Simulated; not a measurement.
## TaRu: clamped-ion strain scan

The calculation used DFT r2SCAN, scalar-relativistic, plane waves, PAW. The runs took a 500 eV cutoff, a Γ-centred 18×18×12 mesh and Gaussian smearing (0.15 eV). Spin–orbit coupling is left out, which can shift energies with elements as heavy as these. No spin polarisation. Energies are free energies at this smearing, counted from the undisturbed cell; pressure is positive in compression.

Zero of the scan (as given, not relaxed at this level; it stands at -5.2 GPa, and it needn't be the usual structure):

```xyz
2
Lattice="1.6541 -2.3416 0.0000 1.6541 2.3416 0.0000 0.0000 0.0000 4.1624" Properties=species:S:1:pos:R:3 pbc="T T T"
Ta    1.6541    0.0000    2.0812
Ru    0.0000    0.0000    0.0000
```

The cell is strained by ε times the Voigt pattern (0, 0, 0, 1, 0, 0) (xx, yy, zz, yz, xz, xy; engineering shear) with fractional coordinates fixed. The cell is metallic on the mesh throughout.

```tsv
ε	ΔE (meV/atom)	stress summed along the pattern (GPa, tension positive)	pressure (GPa)
-0.0600	12.0	-4.04	-4.6
-0.0300	?	?	-5.0
0.0000	0.0	0.00	-5.2
0.0150	0.8	1.05	-5.1
0.0450	6.8	3.09	-4.9
```

(1) Give the withheld values.

## Answers

(1) ΔE (meV/atom) at ε = -0.0300: 3.0; stress summed along the pattern (GPa, tension positive) at ε = -0.0300: -2.09.

Cost: 5 of the runs behind this (r2SCAN single point; inputs of 2 atoms) took 73 to 98 s of wall time each (median 96 s), on one thread of Intel Xeon Platinum 8259CL (Skylake/Cascade Lake) or Intel Xeon at 2.5 GHz (Skylake/Cascade Lake). The hosts were shared, and the program was a development build.
